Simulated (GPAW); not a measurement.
MoSe2:

```
Mo Se
1.0
     3.28800    0.00000    0.00000
    -1.64400    2.84749    0.00000
     0.00000    0.00000   12.90000
Mo Se
2 4
Direct
  0.66667 0.33333 0.75000
  0.33333 0.66667 0.25000
  0.66667 0.33333 0.37500
  0.33333 0.66667 0.87500
  0.66667 0.33333 0.12500
  0.33333 0.66667 0.62500
```

```yaml
Program: GPAW 26.7.0
Task: relaxation of cell and atoms
Functional: SOGGA
Potentials_or_basis: PAW data sets generated in the run's folder for this functional
Cutoff: 600 eV
Basis: pw
k_mesh: 6 × 6 × 2
Occupations: fermi-dirac, width 0.05 eV
Spin: no spin polarisation
```

At the start: pressure 2.9 GPa; volume 20.13 Å³/atom.

How do energy, volume and symmetry change on relaxing?

Over 8 steps the energy falls by 12.5 meV/atom and the volume is 20.02 Å³/atom (-0.5 %); space group P6_3/mmc (No. 194, to 0.05 Å).

Step by step:
```
step  energy change (eV)  largest force (eV/Å)  pressure (GPa)  volume (Å³)
   1              0.0000                0.7899            2.94       120.78
   2             -0.0381                0.5134            1.55       121.10
   3             -0.0677                0.0316           -0.82       121.58
   4             -0.0687                0.0017           -0.90       121.52
   5             -0.0726                0.0733           -0.85       120.97
   6             -0.0744                0.0667           -0.47       120.45
   7             -0.0750                0.0232           -0.06       120.14
   8             -0.0751                0.0052            0.03       120.13
```

Final structure:
```xyz
6
Lattice="3.2670 0.0000 0.0000 -1.6335 2.8293 0.0000 0.0000 0.0000 12.9959" Properties=species:S:1:pos:R:3 pbc="T T T"
Mo    1.6335    0.9431    9.7469
Mo    0.0000    1.8862    3.2490
Se    1.6335    0.9431    4.9134
Se    0.0000    1.8862   11.4114
Se    1.6335    0.9431    1.5845
Se    0.0000    1.8862    8.0825
```

Caveat: the k mesh is coarse; the real-space grid changes only in steps as the cell moves.

Run time: the SOGGA cell relaxation behind this (6 atoms in its input) took 4.6 min (wall time) on one thread of Intel Xeon Platinum 8488C (Sapphire Rapids). The host was shared, so the time is rough.
